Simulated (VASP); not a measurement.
# Settings for Na₂S: band structure

Na₂S, Fm-3m (no. 225), 3 atoms in the cell. PBEsol; PAW potentials S, Na_pv (PBE set). VASP 6.6.1.

Wanted: band energies at the path's corners within 0.02 eV; smallest gap over path and mesh within 0.01 eV.

What the run is for: bands; Route: KPOINTS_OPT.

Band energies at the path's corners: the two highest filled and two next bands alone, counted from the valence top.

POSCAR:
```
Na2S
1.0
    0.0000000000      3.2735000000      3.2735000000
    3.2735000000      0.0000000000      3.2735000000
    3.2735000000      3.2735000000      0.0000000000
S Na
1 2
Direct
    0.0000000000      0.0000000000      0.0000000000
    0.7500000000      0.7500000000      0.7500000000
    0.2500000000      0.2500000000      0.2500000000
```

The series start from Plane-wave cutoff (eV): 300; k-point mesh: 5 × 5 × 5; Electronic threshold (eV): 1e-6; Precision mode (PREC): Accurate; Bands in all (NBANDS): 23; Aspherical gradient terms in the spheres (LASPH): yes. Each series keeps the choices made before it, and each single choice may use up half of a tolerance.

## Plane-wave cutoff (eV)

| Plane-wave cutoff (eV) | Band energies at the path's corners, largest deviation (eV) | Smallest gap over path and mesh (eV) |
|---|---|---|
| 210 | 0.028 | 2.346 |
| 260 | 0.011 | 2.351 |
| 300 | 0.004 | 2.355 |
| 340 | 0.002 | 2.355 |
| 420 | 0.001 | 2.355 |
| 520 (reference) | 0.000 | 2.356 |

Chosen: 300, the loosest value from which every tighter one stays within half of the tolerance.

## k-point mesh

| k-point mesh | Band energies at the path's corners, largest deviation (eV) | Smallest gap over path and mesh (eV) | Time (s) |
|---|---|---|---|
| 2 × 2 × 2 | 0.147 | 2.256 | 42 |
| 3 × 3 × 3 | 0.021 | 2.339 | 36 |
| 4 × 4 × 4 | 0.004 | 2.353 | 37 |
| 5 × 5 × 5 | 0.001 | 2.355 | 36 |
| 6 × 6 × 6 | 0.000 | 2.356 | 52 |
| 7 × 7 × 7 (reference) | 0.000 | 2.356 | 53 |

Chosen: 4 × 4 × 4.

## Electronic threshold (eV)

| Electronic threshold (eV) | Band energies at the path's corners, largest deviation (eV) | Smallest gap over path and mesh (eV) | Time (s) |
|---|---|---|---|
| 0.001 | 0.009 | 2.346 | 13 |
| 0.0001 | 0.001 | 2.347 | 15 |
| 1e-5 | 0.000 | 2.353 | 18 |
| 1e-6 | 0.000 | 2.353 | 22 |
| 1e-7 (reference) | 0.000 | 2.353 | 19 |

Chosen: 1e-5.

## Precision mode (PREC)

| Precision mode (PREC) | Band energies at the path's corners, largest deviation (eV) | Smallest gap over path and mesh (eV) | Time (s) |
|---|---|---|---|
| SingleN | 0.054 | 2.383 | 8.8 |
| Normal | 0.000 | 2.353 | 9.5 |
| Accurate (reference) | 0.000 | 2.353 | 18 |

Chosen: Normal.

## Bands in all (NBANDS)

| Bands in all (NBANDS) | Band energies at the path's corners, largest deviation (eV) | Smallest gap over path and mesh (eV) | Time (s) |
|---|---|---|---|
| 12 | 0.005 | 2.353 | 5.9 |
| 13 | 0.000 | 2.353 | 6.3 |
| 14 | 0.001 | 2.353 | 6.1 |
| 16 | 0.000 | 2.353 | 7.5 |
| 23 | 0.000 | 2.353 | 9.5 |
| 33 (reference) | 0.000 | 2.353 | 11 |

Chosen: 12.

## Aspherical gradient terms in the spheres (LASPH)

| Aspherical gradient terms in the spheres (LASPH) | Band energies at the path's corners, largest deviation (eV) | Smallest gap over path and mesh (eV) | Time (s) |
|---|---|---|---|
| yes | 0.000 | 2.353 | 5.9 |
| no | 0.000 | 2.353 | 4.5 |

Chosen: yes; no other choice that stays within half of the tolerance saves 30 % of the time.

## All choices together

| Input | Band energies at the path's corners, largest deviation (eV) | Smallest gap over path and mesh (eV) | Time (s) |
|---|---|---|---|
| the program's defaults (naive) | 0.009 | 2.346 | 14 |
| chosen settings | 0.004 | 2.353 | 5.9 |
| reference settings throughout | 0.000 | 2.357 | 260 |

The tolerance is met.

## The input

INCAR:
```
GGA = PS ; ISMEAR = 0
SIGMA = 0.03 ; LWAVE = F
LCHARG = F ; NBANDS = 12
PREC = Normal ; LASPH = T
LREAL = F ; ALGO = Normal
EDIFF = 1E-5 ; NELM = 120
GGA_COMPAT = F ; ENCUT = 300
EFERMI = MIDGAP
```

KPOINTS:
```
Automatic mesh
0
Gamma
  4 4 4
  0 0 0
```

KPOINTS_OPT:
```
path GXWKGLUWLK,UX
5
line-mode
reciprocal
 0.0000000000  0.0000000000  0.0000000000  G
 0.5000000000  0.0000000000  0.5000000000  X

 0.5000000000  0.0000000000  0.5000000000  X
 0.5000000000  0.2500000000  0.7500000000  W

 0.5000000000  0.2500000000  0.7500000000  W
 0.3750000000  0.3750000000  0.7500000000  K

 0.3750000000  0.3750000000  0.7500000000  K
 0.0000000000  0.0000000000  0.0000000000  G

 0.0000000000  0.0000000000  0.0000000000  G
 0.5000000000  0.5000000000  0.5000000000  L

 0.5000000000  0.5000000000  0.5000000000  L
 0.6250000000  0.2500000000  0.6250000000  U

 0.6250000000  0.2500000000  0.6250000000  U
 0.5000000000  0.2500000000  0.7500000000  W

 0.5000000000  0.2500000000  0.7500000000  W
 0.5000000000  0.5000000000  0.5000000000  L

 0.5000000000  0.5000000000  0.5000000000  L
 0.3750000000  0.3750000000  0.7500000000  K

 0.6250000000  0.2500000000  0.6250000000  U
 0.5000000000  0.0000000000  0.5000000000  X
```

Commands:
```
cat potpaw_PBE.64/S/POTCAR potpaw_PBE.64/Na_pv/POTCAR > POTCAR
mpirun -np 1 vasp_std > vasp.out
```

Limits: PBEsol gaps are mostly well below measured ones; 5 points a segment give these numbers, but are too few to draw the bands.

The chosen input took VASP 6.6.1 5.9 s on 1 core (Intel Xeon Platinum 8488C (Sapphire Rapids)), a shared host.

## An input that fails: too few bands

VASP's message: The number of bands is not sufficient to hold all electrons. I am sorry, but this calculation does not make sense. If you want to calculate only selected states, you need to set either EFERMI or EREF. EREF specifies around which energy states are supposed to be calculated. I found NBANDS = 9, NELECT = ….

Changes against the starting input:
```
- NBANDS = 23
- NELM = 120
+ NBANDS = 9
+ NELM = 72
```
